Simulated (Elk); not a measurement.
Crystal: CdSe.

```
Cd Se
1.0
     0.00000    3.07027    3.07027
     3.07027    0.00000    3.07027
     3.07027    3.07027    0.00000
Cd Se
1 1
Direct
  0.00000 0.00000 0.00000
  0.25000 0.25000 0.25000
```

Measurements of this composition are mostly on another form, of space group No. 186.

Base run:

| Property | Result |
| --- | --- |
| Program | Elk 11.2.3 (patched build) |
| Functional | PBEsol |
| Potentials or basis | APW+lo |
| rgkmax | 8 |
| k mesh | 8 × 8 × 8 |
| Occupations | fermi-dirac, width 0.05 eV |
| Spin | no spin polarisation |

Its results: band gap on the k mesh 0.42 eV, direct.

**Question.** The run is repeated on the same cell with these changes: spin from no spin polarisation to spin-orbit coupling, no magnetisation. What comes out?

**Answer.** Band gap on the k mesh 0.30 eV, direct.

Spin-orbit coupling splits the band edges, which narrows the gap.

Caveats: some core charge leaks from the spheres; spin-orbit coupling enters by a second variation, which tends to give splittings of heavy p shells too low and no reliable volumes (some runs).

Wall times with 2 atoms in the input: PBEsol band structure, 14 s; PBEsol band structure with spin-orbit coupling, 89 s. They ran on 4 threads of Arm Neoverse V2. Launch command: `OMP_NUM_THREADS=4 elk`. The times give a sense of scale, and aren't a controlled comparison. The hosts were shared with other jobs.
